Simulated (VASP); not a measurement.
FeSb2: electric field gradients with r2SCAN

FeSb2:

```
Fe Sb
1.0
     5.82300    0.00000    0.00000
     0.00000    6.52300    0.00000
     0.00000    0.00000    3.19400
Fe Sb
2 4
Cartesian
  0.0000 0.0000 0.0000
  2.9115 3.2615 1.5970
  1.1225 4.2168 0.0000
  4.7005 2.3062 0.0000
  4.0340 5.5677 1.5970
  1.7890 0.9553 1.5970
```

```yaml
Program: VASP 6.6.1
Task: electric field gradients
Functional: r2SCAN
Potentials_or_basis: VASP PAW PBE potentials, release 64 (Fe, Sb)
Cutoff: 520 eV
k_mesh: 6 × 5 × 10
Occupations: fermi-dirac, width 0.05 eV
Spin: collinear spin, ferromagnetic start
Starting_moments: "[2.5, 2.5, 0.0, 0.0, 0.0, 0.0] μB"
Further_INCAR_settings: ALGO = Normal; EDIFF = 1e-07
```

The pressure is 1.0 GPa, the largest force is 0.279 eV/Å and the band gap on the k mesh is none (metal or under the smearing width). The net moment is 2.04 μB per cell. The site moments are Fe +1.33; Sb -0.08 μB. The valence electrons inside the program's atomic spheres are Fe 7.30; Sb 2.45.

Forces on the atoms (eV/Å):
```
Fe   0.000  0.000  0.000
Fe   0.000  0.000  0.000
Sb   0.182 -0.211  0.000
Sb  -0.182  0.211  0.000
Sb   0.182  0.211  0.000
Sb  -0.182 -0.211  0.000
```

Stress tensor (GPa, compression positive):
```
-1.95  0.00  0.00
 0.00 -0.21  0.00
 0.00  0.00  5.14
```

Levels at points of the mesh, in eV from the Fermi level:
Spin up:
```
           k point  band 16  band 17  band 18  band 19  band 20  band 21  band 22  band 23
(0.00, 0.00, 0.00)    -1.76    -1.25    -1.24     0.25     2.03     3.78     3.78     4.42
(0.50, 0.00, 0.00)    -1.31    -1.30    -1.30     2.40     2.40     3.07     3.07     3.67
(0.00, 0.00, 0.50)    -1.76    -1.67    -1.67    -1.05    -1.05     0.94     0.94     1.64
(0.50, 0.00, 0.50)    -1.97    -1.50    -1.50    -0.97    -0.97     0.57     0.57     3.44
```
Spin down:
```
           k point  band 14  band 15  band 16  band 17  band 18  band 19  band 20  band 21
(0.00, 0.00, 0.00)    -0.31    -0.30    -0.25     0.20     0.67     1.18     1.92     3.67
(0.50, 0.00, 0.00)    -0.50    -0.35    -0.35    -0.06    -0.06     2.71     2.71     3.68
(0.00, 0.00, 0.50)    -2.30    -1.10    -1.10     0.25     0.25     1.33     1.33     1.96
(0.50, 0.00, 0.50)    -2.35    -0.88    -0.88     0.24     0.24     1.33     1.33     1.85
```

Electric field gradients, principal values (V/Å²):
```tsv
atom	Vxx	Vyy	Vzz
1 Fe	-2.808	-20.229	23.036
2 Fe	-2.808	-20.229	23.036
3 Sb	116.971	125.620	-242.591
4 Sb	116.971	125.620	-242.591
5 Sb	116.971	125.620	-242.591
6 Sb	116.971	125.620	-242.591
```

Wall time 30 min on 1 thread of Intel(R) Xeon(R) Platinum 8175M CPU @ 2.50GHz (Skylake/Cascade Lake) (shared host), peak memory 0.52 GiB.

Caveat: the PAW data sets were made with another functional, which shifts forces and pressure a little; only a ferromagnetic start was run, and an antiferromagnetic order may lie lower in energy. Spin-orbit coupling is left out, which matters for the levels of Sb.
